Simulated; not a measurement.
# GaN: single points about a listed cell

A set of self-consistent runs on GaN under swapped elements, distortions that keep the symmetry, other functionals, to map its energy surface near the listed cell.

Computed with an electronic-structure code (DFT PBE, scalar-relativistic, plane waves, PAW, unless a step's input says otherwise).

## Step 1: The system as given

Symmetry: Fm-3m, No. 225, cubic system. The conventional cell has a = 4.270 Å, b = 4.270 Å, c = 4.270 Å, α = 90.00°, β = 90.00°, γ = 90.00°. Around Ga (site symmetry m-3m) lie 6 N at 2.14 Å. Around N (site symmetry m-3m) lie 6 Ga at 2.14 Å.

Coordinates:

```cif
data_structure
_symmetry_space_group_name_H-M 'Fm-3m'
_symmetry_Int_Tables_number 225
_cell_length_a 4.2705
_cell_length_b 4.2705
_cell_length_c 4.2705
_cell_angle_alpha 90.000
_cell_angle_beta 90.000
_cell_angle_gamma 90.000
_cell_volume 77.88
loop_
_atom_site_label
_atom_site_type_symbol
_atom_site_symmetry_multiplicity
_atom_site_Wyckoff_symbol
_atom_site_fract_x
_atom_site_fract_y
_atom_site_fract_z
_atom_site_occupancy
Ga1 Ga 4 a 0.00000 0.00000 0.00000 1
N1 N 4 b 0.50000 0.00000 0.00000 1
```

The structure comes from the Materials Project (structure only).

## Step 2: A distortion that keeps the symmetry

The change: strain xx, yy, zz, yz, xz, xy = +2.7, +2.7, +2.7, +0.0, +0.0, +0.0 %.

input.yaml

```yaml
crystal:
  lattice:
    - [0.0, 2.1920536034, 2.1920536034]
    - [2.1920536034, 0.0, 2.1920536034]
    - [2.1920536034, 2.1920536034, 0.0]
  atoms:
    - { symbol: Ga, position: [0.0, 0.0, 0.0] }
    - { symbol: "N", position: [0.5, 0.5, 0.5] }
basis:
  ecutwfc: 420
kpoints:
  mp_grid: { grid: [14, 14, 14] }
hamiltonian:
  xc: pbe
scf:
  occupations: { method: gaussian, width: 0.05 }
output:
  forces: true
  stress: true
  eigenvalues: true
```

On the command line:

```
$ dft run input.yaml --threads 1 --pin off --max-ram 1331MiB --backend cpu --events-out ev --progress --plain --runs-dir out
```

Standard output, cut to the lines that bear on the results:

```text
Warning: RAYON_NUM_THREADS=1 ignored (pool sized by the plan → 1); use --threads N
[...]
Pseudopotentials: kind: paw
Pseudopotential: Ga, paw, valence charge 13, recommended cutoff 420 eV (normal), Ga.paw
Pseudopotential: N, paw, valence charge 5, recommended cutoff 420 eV (normal), N.paw
Functional definition: PBE
[...]
Crystal: 2 atoms, lattice volume = 21.066 Å³
Basis set: ecut = 420 eV, 411 PW (Γ), exchange–correlation on 48×48×48 points (8 copies of the dense FFT grid, shifted against one another)
Bands: 13, of which v1, the nominal top of the filled ones, is band 9 counted from 1 (8 counted from 0)
Symmetry: 48 space group operations
Space group: Fm-3m (ITA 225), of the structure as read, at distance tolerance 2.8e-5 Å
k-points: 104 of 2744
[...]
SCF iter   1: F=—  HF=-4166.887031 eV  |F-HF|=—  |Δ(HF+E_count)|=         —  Δρ=2.93e-3  dr2=1.11e-3  ethr=1.77e-3  ⟨swp⟩=4.2  Hψ=6684  notcnv=0
[...]
SCF iter   6: F=-4166.886890 eV  HF=-4166.886890 eV  |F-HF|=1.91e-11  |Δ(HF+E_count)|=   1.47e-9  Δρ=9.08e-7  dr2=1.13e-10  ethr=2.16e-11  ⟨swp⟩=1.5  Hψ=4128  notcnv=0
[...]
SCF converged after 6 iterations
Free energy (F): -4166.886890 eV
[...]
E sigma→0 (E₀):  -4166.886822 eV
Entropy (-TS):   -0.000136 eV (-0.068 meV/atom)
Fermi energy:    11.373192 eV
[...]
--- Forces (eV/Å), atoms counted from 1 ---
  atom   1  Ga    -0.00000000    -0.00000000    -0.00000000
  atom   2  N      0.00000000    -0.00000000     0.00000000
[...]
--- Stress (GPa, compression-positive) ---
      -13.855142      -0.000000       0.000000
       -0.000000     -13.855142      -0.000000
       -0.000000      -0.000000     -13.855142
  P = ⅓ Tr σ = -13.8551 GPa (-138.551 kbar)
--- Band table (eV; the first three rows and the last of 104) ---
  k-point 0: bands = ["-4.9359", "-2.7637", "-2.7637", "-2.7637", "-2.6918", "-2.6918", "10.9180", "10.9180", "10.9180", "12.3764", "25.3496", "25.3496", "25.3496"]
[...]
```

Run time: 4 s. Hardware: 1 thread of an x86-64 CPU, shared host; peak memory 0.33 GiB.

## Step 3: Another functional, on a distorted cell: r2SCAN

Against the listed cell: strain xx, yy, zz, yz, xz, xy = -3.0, -3.0, -3.0, +0.0, +0.0, +0.0 %.

input.yaml

```yaml
crystal:
  lattice:
    - [0.0, 2.0718398728, 2.0718398728]
    - [2.0718398728, 0.0, 2.0718398728]
    - [2.0718398728, 2.0718398728, 0.0]
  atoms:
    - { symbol: Ga, position: [0.0, 0.0, 0.0] }
    - { symbol: "N", position: [0.5, 0.5, 0.5] }
basis:
  ecutwfc: 500
kpoints:
  mp_grid: { grid: [14, 14, 14] }
hamiltonian:
  xc: r2scan
scf:
  occupations: { method: gaussian, width: 0.05 }
output:
  forces: true
  stress: true
  eigenvalues: true
```

On the command line:

```
$ dft run input.yaml --threads 1 --pin off --max-ram 1331MiB --backend cpu --events-out ev --progress --plain --runs-dir out
```

Standard output, cut to the lines that bear on the results:

```text
Warning: RAYON_NUM_THREADS=1 ignored (pool sized by the plan → 1); use --threads N
[...]
[... 1 set-up line as earlier in the session ...]
Pseudopotential: Ga, paw, valence charge 13, recommended cutoff 500 eV (meta_gga), Ga.paw
Pseudopotential: N, paw, valence charge 5, recommended cutoff 500 eV (meta_gga), N.paw
Functional definition: r2SCAN
[...]
Crystal: 2 atoms, lattice volume = 17.787 Å³
Basis set: ecut = 500 eV, 459 PW (Γ), exchange–correlation on 96×96×96 points (64 copies of the dense FFT grid, shifted against one another)
Bands: 13, of which v1, the nominal top of the filled ones, is band 9 counted from 1 (8 counted from 0)
[... 1 set-up line as earlier in the session ...]
Space group: Fm-3m (ITA 225), of the structure as read, at distance tolerance 2.6e-5 Å
k-points: 104 of 2744
[...]
SCF iter   1: F=—  HF=-4175.331362 eV  |F-HF|=—  |Δ(HF+E_count)|=         —  Δρ=1.63e-2  dr2=1.58e-2  dr2_τ=1.10e-1  ethr=1.77e-3  ⟨swp⟩=4.5  Hψ=6816  notcnv=0
[...]
SCF iter   8: F=-4175.396345 eV  HF=-4175.396345 eV  |F-HF|=3.27e-8  |Δ(HF+E_count)|=   1.36e-7  Δρ=1.68e-5  dr2=4.98e-8  dr2_τ=6.35e-10  ethr=5.56e-10  ⟨swp⟩=3.0  Hψ=4991  notcnv=0
[...]
SCF converged after 8 iterations
Free energy (F): -4175.396345 eV
[...]
E sigma→0 (E₀):  -4175.396345 eV
Fermi energy:    14.787899 eV
[...]
--- Forces (eV/Å), atoms counted from 1 ---
  atom   1  Ga    -0.00000000     0.00000000    -0.00000000
  atom   2  N      0.00000000    -0.00000000    -0.00000000
[...]
--- Stress (GPa, compression-positive) ---
       14.433645      -0.000000      -0.000000
       -0.000000      14.433645       0.000000
        0.000000      -0.000000      14.433645
  P = ⅓ Tr σ = 14.4336 GPa (144.336 kbar)
--- Band table (eV; the first three rows and the last of 104) ---
  k-point 0: bands = ["-4.6606", "-0.4633", "-0.4633", "-0.4633", "-0.3713", "-0.3713", "13.4320", "13.4320", "13.4320", "17.5284", "29.7185", "29.7185", "29.7185"]
[...]
```

Run time: 8.7 s. Hardware: 1 thread of an x86-64 CPU, shared host; peak memory 0.39 GiB.

## Step 4: A run with other settings

input.yaml

```yaml
crystal:
  lattice:
    - [0.0, 3.91520988, 3.91520988]
    - [3.91520988, 0.0, 3.91520988]
    - [3.91520988, 3.91520988, 0.0]
  atoms:
    - { symbol: Ga, position: [0.0, 0.0, 0.0] }
    - { symbol: "N", position: [0.5, 0.5, 0.5] }
basis:
  ecutwfc: 500
kpoints:
  mp_grid: { grid: [14, 14, 14] }
hamiltonian:
  xc: r2scan
scf:
  occupations: { method: gaussian, width: 0.05 }
  max_iter: 75
output:
  forces: true
  eigenvalues: true
  stress: true
```

On the command line:

```
$ dft run input.yaml --threads 1 --pin off --max-ram 1331MiB --backend cpu --events-out ev --progress --plain --runs-dir out
```

Standard output, cut to the lines that bear on the results:

```text
Warning: RAYON_NUM_THREADS=1 ignored (pool sized by the plan → 1); use --threads N
[...]
[... 4 set-up lines as earlier in the session ...]
[...]
Crystal: 2 atoms, lattice volume = 120.031 Å³
Basis set: ecut = 500 eV, 3071 PW (Γ), exchange–correlation on 180×180×180 points (64 copies of the dense FFT grid, shifted against one another)
Bands: 13, of which v1, the nominal top of the filled ones, is band 9 counted from 1 (8 counted from 0)
[... 1 set-up line as earlier in the session ...]
Space group: Fm-3m (ITA 225), of the structure as read, at distance tolerance 4.9e-5 Å
k-points: 104 of 2744
[...]
SCF iter   1: F=—  HF=-4166.299533 eV  |F-HF|=—  |Δ(HF+E_count)|=         —  Δρ=6.94e-3  dr2=9.13e-2  dr2_τ=5.51e-3  ethr=1.77e-3  ⟨swp⟩=6.1  Hψ=6977  notcnv=0
[...]
SCF iter   8: F=-4166.304098 eV  HF=-4166.304098 eV  |F-HF|=2.81e-8  |Δ(HF+E_count)|=   2.20e-7  Δρ=2.35e-6  dr2=8.60e-9  dr2_τ=5.75e-10  ethr=5.56e-10  ⟨swp⟩=5.3  Hψ=5822  notcnv=0
[...]
SCF converged after 8 iterations
Free energy (F): -4166.304098 eV
[...]
E sigma→0 (E₀):  -4166.290841 eV
Entropy (-TS):   -0.026515 eV (-13.257 meV/atom)
Fermi energy:    -1.846316 eV
[...]
--- Forces (eV/Å), atoms counted from 1 ---
  atom   1  Ga    -0.00000000    -0.00000000     0.00000000
  atom   2  N      0.00000000    -0.00000000     0.00000000
[...]
--- Stress (GPa, compression-positive) ---
       -3.549420       0.000000      -0.000000
        0.000000      -3.549420       0.000000
        0.000000       0.000000      -3.549420
  P = ⅓ Tr σ = -3.5494 GPa (-35.494 kbar)
--- Band table (eV; the first three rows and the last of 104) ---
  k-point 0: bands = ["-18.0212", "-18.0212", "-18.0212", "-18.0186", "-18.0186", "-13.9336", "-7.0210", "-1.8280", "-1.8280", "-1.8280", "1.0709", "1.0709", "1.0709"]
[...]
```

Run time: 41 s. Hardware: 1 thread of an x86-64 CPU, shared host; peak memory 0.89 GiB.

## Step 5: A look at that input

The program finished normally. It gives a pressure of -4 GPa, far from the sound run.

Lengths in bohr were typed where ångström are read, so every distance is 1.89 times too long and the bonds are broken. The shortest distance in the input is 3.92 Å, between atoms 1 (Ga) and 2 (N).

Fix: divide the lengths by 1.8897.

```tsv
run	ending	energy change	pressure (GPa)	gap (eV)	force (eV/Å)	cycles	time
step 3	converged	0	14.4	1.54	0.00	8	8.7 s
altered	converged	+4.55 eV/atom	-3.5	0.00	0.00	8	41 s
```

Changing the structure moves the energy by +4.55 eV/atom, and the pressure goes from 14.4 to -3.5 GPa and the gap on the mesh closes (it was 1.54 eV). Cost: 41 s against 8.7 s.

## Step 6: One element swapped, cell strained: Ga → B, first probe

The change: B takes all sites of Ga, and lengths are scaled by 0.882 as a first guess of the size; strain xx, yy, zz, yz, xz, xy = -0.8, -0.8, -0.8, +0.0, +0.0, +0.0 %.

input.yaml

```yaml
crystal:
  lattice:
    - [0.0, 1.86879188, 1.86879188]
    - [1.86879188, 0.0, 1.86879188]
    - [1.86879188, 1.86879188, 0.0]
  atoms:
    - { symbol: B, position: [0.0, 0.0, 0.0] }
    - { symbol: "N", position: [0.5, 0.5, 0.5] }
basis:
  ecutwfc: 420
kpoints:
  mp_grid: { grid: [8, 8, 8] }
hamiltonian:
  xc: pbe
scf:
  occupations: { method: gaussian, width: 0.1 }
output:
  forces: true
  stress: true
  eigenvalues: true
```

On the command line:

```
$ dft run input.yaml --threads 1 --pin off --max-ram 1331MiB --backend cpu --events-out ev --progress --plain --runs-dir out
```

Standard output, cut to the lines that bear on the results:

```text
Warning: RAYON_NUM_THREADS=1 ignored (pool sized by the plan → 1); use --threads N
[...]
[... 1 set-up line as earlier in the session ...]
Pseudopotential: B, paw, valence charge 3, recommended cutoff 420 eV (normal), B.paw
[... 2 set-up lines as earlier in the session ...]
[...]
Crystal: 2 atoms, lattice volume = 13.053 Å³
Basis set: ecut = 420 eV, 259 PW (Γ), exchange–correlation on 36×36×36 points (8 copies of the dense FFT grid, shifted against one another)
Bands: 8, of which v1, the nominal top of the filled ones, is band 4 counted from 1 (3 counted from 0)
[... 1 set-up line as earlier in the session ...]
Space group: Fm-3m (ITA 225), of the structure as read, at distance tolerance 2.4e-5 Å
k-points: 29 of 512
[...]
SCF iter   1: F=—  HF=-538.347862 eV  |F-HF|=—  |Δ(HF+E_count)|=         —  Δρ=7.83e-3  dr2=7.64e-3  ethr=1.77e-3  ⟨swp⟩=4.6  Hψ=1466  notcnv=0
[...]
SCF iter   6: F=-538.345995 eV  HF=-538.345995 eV  |F-HF|=1.27e-11  |Δ(HF+E_count)|=   1.43e-9  Δρ=5.53e-7  dr2=3.20e-11  ethr=1.17e-10  ⟨swp⟩=1.9  Hψ=697  notcnv=0
[...]
SCF converged after 6 iterations
Free energy (F): -538.345995 eV
[...]
E sigma→0 (E₀):  -538.345290 eV
Entropy (-TS):   -0.001408 eV (-0.704 meV/atom)
Fermi energy:    11.127393 eV
[...]
--- Forces (eV/Å), atoms counted from 1 ---
  atom   1  B     -0.00000000     0.00000000     0.00000000
  atom   2  N      0.00000000     0.00000000     0.00000000
[...]
--- Stress (GPa, compression-positive) ---
      -49.328004      -0.000000      -0.000000
       -0.000000     -49.328004      -0.000000
       -0.000000       0.000000     -49.328004
  P = ⅓ Tr σ = -49.3280 GPa (-493.280 kbar)
--- Band table (eV; the first three rows and the last of 29) ---
  k-point 0: bands = ["-8.8125", "10.3262", "10.3262", "10.3262", "16.4703", "21.2294", "21.2294", "21.2294"]
[...]
```

It took 1.1 s on 1 thread of an x86-64 CPU, shared host; peak memory 0.27 GiB.

## Step 7: Substitution of an element, cell strained: Ga → B

Changes to input.yaml since step 6:

```diff
@@ -11,3 +11,3 @@
 kpoints:
-  mp_grid: { grid: [8, 8, 8] }
+  mp_grid: { grid: [20, 20, 20] }
 hamiltonian:
```

On the command line:

```
$ dft run input.yaml --threads 1 --pin off --max-ram 1331MiB --backend cpu --events-out ev --progress --plain --runs-dir out
```

Standard output, cut to the lines that bear on the results:

```text
Warning: RAYON_NUM_THREADS=1 ignored (pool sized by the plan → 1); use --threads N
[...]
[... 4 set-up lines as earlier in the session ...]
[...]
Crystal: 2 atoms, lattice volume = 13.053 Å³
Basis set: ecut = 420 eV, 259 PW (Γ), exchange–correlation on 36×36×36 points (8 copies of the dense FFT grid, shifted against one another)
Bands: 8, of which v1, the nominal top of the filled ones, is band 4 counted from 1 (3 counted from 0)
[... 2 set-up lines as earlier in the session ...]
k-points: 256 of 8000
[...]
SCF iter   1: F=—  HF=-538.350744 eV  |F-HF|=—  |Δ(HF+E_count)|=         —  Δρ=8.69e-3  dr2=9.51e-3  ethr=1.77e-3  ⟨swp⟩=4.6  Hψ=12938  notcnv=0
[...]
SCF iter   6: F=-538.348374 eV  HF=-538.348374 eV  |F-HF|=2.05e-12  |Δ(HF+E_count)|=  3.76e-10  Δρ=3.43e-7  dr2=9.98e-12  ethr=2.26e-11  ⟨swp⟩=1.6  Hψ=6095  notcnv=0
[...]
SCF converged after 6 iterations
Free energy (F): -538.348374 eV
[...]
E sigma→0 (E₀):  -538.348126 eV
Entropy (-TS):   -0.000497 eV (-0.248 meV/atom)
Fermi energy:    11.150268 eV
[...]
--- Forces (eV/Å), atoms counted from 1 ---
  atom   1  B     -0.00000000    -0.00000000    -0.00000000
  atom   2  N      0.00000000     0.00000000     0.00000000
[...]
--- Stress (GPa, compression-positive) ---
      -49.868871      -0.000000      -0.000000
       -0.000000     -49.868871      -0.000000
       -0.000000      -0.000000     -49.868871
  P = ⅓ Tr σ = -49.8689 GPa (-498.689 kbar)
--- Band table (eV; the first three rows and the last of 256) ---
  k-point 0: bands = ["-8.8096", "10.3311", "10.3311", "10.3311", "16.4725", "21.2266", "21.2266", "21.2266"]
[...]
```

Run time: 4.1 s. Hardware: 1 thread of an x86-64 CPU, shared host; peak memory 0.32 GiB.

## Step 8: A distortion that keeps the symmetry

Against the listed cell: strain xx, yy, zz, yz, xz, xy = +1.0, +1.0, +1.0, +0.0, +0.0, +0.0 %.

input.yaml

```yaml
crystal:
  lattice:
    - [0.0, 2.1570571017, 2.1570571017]
    - [2.1570571017, 0.0, 2.1570571017]
    - [2.1570571017, 2.1570571017, 0.0]
  atoms:
    - { symbol: Ga, position: [0.0, 0.0, 0.0] }
    - { symbol: "N", position: [0.5, 0.5, 0.5] }
basis:
  ecutwfc: 420
kpoints:
  mp_grid: { grid: [14, 14, 14] }
hamiltonian:
  xc: pbe
scf:
  occupations: { method: gaussian, width: 0.05 }
output:
  forces: true
  stress: true
  eigenvalues: true
  populations: true
```

On the command line:

```
$ dft run input.yaml --threads 1 --pin off --max-ram 1331MiB --backend cpu --events-out ev --progress --plain --runs-dir out
```

Standard output, cut to the lines that bear on the results:

```text
Warning: RAYON_NUM_THREADS=1 ignored (pool sized by the plan → 1); use --threads N
[...]
[... 4 set-up lines as earlier in the session ...]
[...]
Crystal: 2 atoms, lattice volume = 20.073 Å³
Basis set: ecut = 420 eV, 387 PW (Γ), exchange–correlation on 48×48×48 points (8 copies of the dense FFT grid, shifted against one another)
Bands: 13, of which v1, the nominal top of the filled ones, is band 9 counted from 1 (8 counted from 0)
[... 1 set-up line as earlier in the session ...]
Space group: Fm-3m (ITA 225), of the structure as read, at distance tolerance 2.7e-5 Å
k-points: 104 of 2744
[...]
SCF iter   1: F=—  HF=-4166.950350 eV  |F-HF|=—  |Δ(HF+E_count)|=         —  Δρ=2.60e-3  dr2=5.70e-4  ethr=1.77e-3  ⟨swp⟩=4.3  Hψ=6790  notcnv=0
[...]
SCF converged after 6 iterations
Free energy (F): -4166.950368 eV
[...]
E sigma→0 (E₀):  -4166.950367 eV
Entropy (-TS):   -0.000001 eV (-0.001 meV/atom)
Fermi energy:    12.243118 eV
[...]
--- Forces (eV/Å), atoms counted from 1 ---
  atom   1  Ga    -0.00000000     0.00000000     0.00000000
  atom   2  N      0.00000000    -0.00000000     0.00000000
[...]
--- Stress (GPa, compression-positive) ---
       -6.240877      -0.000000       0.000000
       -0.000000      -6.240877       0.000000
       -0.000000      -0.000000      -6.240877
  P = ⅓ Tr σ = -6.2409 GPa (-62.409 kbar)
--- Band table (eV; the first three rows and the last of 104) ---
  k-point 0: bands = ["-4.5826", "-1.9529", "-1.9529", "-1.9529", "-1.8717", "-1.8717", "11.6687", "11.6687", "11.6687", "13.6706", "26.3992", "26.3992", "26.3992"]
[...]
--- Löwdin populations: 2 sites ---
  site symbol       q [e]
     0     Ga     12.2099
     1      N      5.7487
  spilling = 0.002302 (of n_electrons = 18.000000)
```

Run time: 4.8 s. Hardware: 1 thread of an x86-64 CPU, shared host; peak memory 0.34 GiB.

Site by site:

```tsv
atom	Löwdin electrons
Ga1	12.21
N2	5.75
```

## Step 9: Changing settings: mp_grid.grid [9, 9, 9], xc pbesol, occupations.method tetrahedron, ecutwfc left out, width left out

input.yaml

```yaml
crystal:
  lattice:
    - [0.0, 2.1570571017, 2.1570571017]
    - [2.1570571017, 0.0, 2.1570571017]
    - [2.1570571017, 2.1570571017, 0.0]
  atoms:
    - { symbol: Ga, position: [0.0, 0.0, 0.0] }
    - { symbol: "N", position: [0.5, 0.5, 0.5] }
kpoints:
  mp_grid: { grid: [9, 9, 9] }
hamiltonian:
  xc: pbesol
scf:
  occupations: { method: tetrahedron }
output:
  forces: true
  eigenvalues: true
  stress: true
```

On the command line:

```
$ dft run input.yaml --threads 1 --pin off --max-ram 1331MiB --backend cpu --events-out ev --progress --plain --runs-dir out
```

Standard output, cut to the lines that bear on the results:

```text
Warning: output.forces, output.stress, relax.cell or npt_langevin: where a Kohn–Sham band that disperses or a degenerate level is filled in part under the method tetrahedron, the forces or the stress that this run publishes need not agree with its energy (scf.occupations.method in the [...]
Warning: RAYON_NUM_THREADS=1 ignored (pool sized by the plan → 1); use --threads N
[...]
[... 3 set-up lines as earlier in the session ...]
Functional definition: PBEsol
[...]
Crystal: 2 atoms, lattice volume = 20.073 Å³
Basis set: ecut = 420 eV, 387 PW (Γ), exchange–correlation on 48×48×48 points (8 copies of the dense FFT grid, shifted against one another)
Bands: 13, of which v1, the nominal top of the filled ones, is band 9 counted from 1 (8 counted from 0)
[... 2 set-up lines as earlier in the session ...]
k-points: 35 of 729
[...]
SCF iter   5: F=-4121.933023 eV  HF=-4121.933023 eV  |F-HF|=2.44e-8  |Δ(HF+E_count)|=   7.42e-7  Δρ=3.65e-5  dr2=8.11e-8  ethr=5.56e-10  ⟨swp⟩=3.1  Hψ=2012  notcnv=0
[...]
SCF converged after 5 iterations
Stability not checked: this state was not tested for a lower state beside it, because cold or Methfessel-Paxton smearing, or corrected tetrahedra, fill the levels in a way that the test cannot read (fill_not_monotonic; see scf.lower_state_search)
Free energy (F): -4121.933023 eV
[...]
E sigma→0 (E₀):  -4121.933023 eV
Fermi energy:    11.972140 eV
[...]
--- Forces (eV/Å), atoms counted from 1 ---
  atom   1  Ga    -0.00000000    -0.00000000     0.00000000
  atom   2  N      0.00000000    -0.00000000    -0.00000000
[...]
--- Stress (GPa, compression-positive) ---
      -13.268240      -0.000000      -0.000000
        0.000000     -13.268240       0.000000
       -0.000000       0.000000     -13.268240
  P = ⅓ Tr σ = -13.2682 GPa (-132.682 kbar)
--- Band table (eV; the first three rows and the last of 35) ---
  k-point 0: bands = ["-4.7185", "-2.0543", "-2.0543", "-2.0543", "-1.9720", "-1.9720", "11.5348", "11.5348", "11.5348", "13.5327", "26.1474", "26.1474", "26.1474"]
[...]
```

Wall time 1.8 s (1 thread of an x86-64 CPU, shared host); peak memory 0.29 GiB.

```tsv
run	ending	energy change	pressure (GPa)	gap (eV)	force (eV/Å)	cycles	time
step 8	converged	-	-6.2	0.22	0.00	6	4.8 s
variant	converged	not comparable	-13.3	0.39	0.00	5	1.8 s
```

Total energies don't compare across a change of functional; the pressure goes from -6.2 to -13.3 GPa and the gap on the mesh goes from 0.22 to 0.39 eV. The k-point mesh and smearing changed too. Cost: 5 SCF cycles against 6, 1.8 s against 4.8 s.

## Step 10: All points side by side

| step | case | energy (meV/atom) | pressure (GPa) | largest force (eV/Å) | gap on the mesh (eV) |
| --- | --- | --- | --- | --- | --- |
| 2 | a distortion that keeps the symmetry | +0.0 | -13.9 | 0.00 | 0.00 |
| 3 | another functional, on a distorted cell: r2SCAN | n/a | 14.4 | 0.00 | 1.54 |
| 7 | substitution of an element, cell strained: Ga → B | n/a | -49.9 | 0.00 | 0.00 |
| 8 | a distortion that keeps the symmetry | -31.8 | -6.2 | 0.00 | 0.22 |

Energies are counted from step 2, with the smearing taken to zero. Other atoms or functionals have another zero of energy (n/a). A gap of 0.00 means none on the mesh at this level.

What this shows: Among the distorted cells of the listed formula and level the gap runs from none (metal) to 0.22 eV. Spin polarisation is off in the runs that give these values; a magnetic solution could lie lower.

These are semilocal Kohn-Sham gaps, which aren't the measured quantity. Such gaps usually fall short of the measured ones.
